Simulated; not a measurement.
## Electric field gradients in Si5P6O25

The cell is a computed structure from the Materials Project (it need not be an observed phase), atoms as given.

Space group R-3:H (No. 148); a = 7.8655, c = 24.1259 Å, γ = 120.00°.

```
site  Wyckoff  site symmetry       x       y       z
 Si1       3a            -3.  0.0000  0.0000  0.0000
 Si2       6c             3.  0.0000  0.0000  0.8199
 Si4       6c             3.  0.0000  0.0000  0.5661
   P      18f              1  0.0477  0.4002  0.5743
 O12      18f              1  0.1272  0.2057  0.7781
 O18      18f              1  0.7992  0.9817  0.4098
 O23       3b            -3.  0.0000  0.0000  0.5000
 O24      18f              1  0.2026  0.4542  0.5292
 O30      18f              1  0.4574  0.1897  0.2926
```

One atom of each set is listed; the run and its k-mesh use a cell of 36 atoms with edges of 9.24, 9.24, 9.24 Å.

The numbers come from a DFT calculation (r2SCAN, plane waves and PAW, scalar-relativistic, 500 eV cutoff, Γ-centred 3×3×3 k-points, Fermi–Dirac smearing 0.02 eV).

Conventions: |V_zz| ≥ |V_yy| ≥ |V_xx|, η = (V_xx − V_yy)/V_zz, C_Q = eQV_zz/h. ν_Q = 3|C_Q|/[2I(2I − 1)].

O-17: I = 5/2, Q = -25.58 mb. Q values from Pyykkö, Mol. Phys. 116, 1328 (2018).

**Question.** Give the quadrupolar parameters of the distinct sites.

**Answer.** 

```tsv
site	atoms	first shell	C_Q (MHz)	η	ν_Q (MHz)
O12	6	1 P at 1.50 Å, 1 Si at 1.74 Å, angle 151°	-7.82	0.09	1.17
O18	6	1 P at 1.57 Å, 1 Si at 1.62 Å, angle 139°	-7.50	0.20	1.12
O23	1	2 Si at 1.59 Å, angle 180°	-6.44	0.00	0.966
O24	6	1 P at 1.53 Å, 1 Si at 1.79 Å, angle 133°	-7.00	0.34	1.05
O30	6	1 P at 1.50 Å, 1 Si at 1.76 Å, angle 145°	-7.61	0.16	1.14
```

An axis of threefold or higher order runs through O23, so V_zz lies along it and η is zero. 

Si, P have no stable isotope with a ground-state quadrupole moment in the table, so these sites are left out.

The largest force is 0.3 eV/Å, so the atoms aren't at the calculated equilibrium and relaxing them would move these values.

Cost: the run behind this (36 atoms in its input) took 2 min (wall time) on one thread of Arm Neoverse V1. Launch command: `dft run input.yaml --threads 1 --pin off --max-ram 2560MiB --backend cpu --events-out ev --progress --plain --runs-dir out`. The host was shared, so the time is rough. The program was a development build.
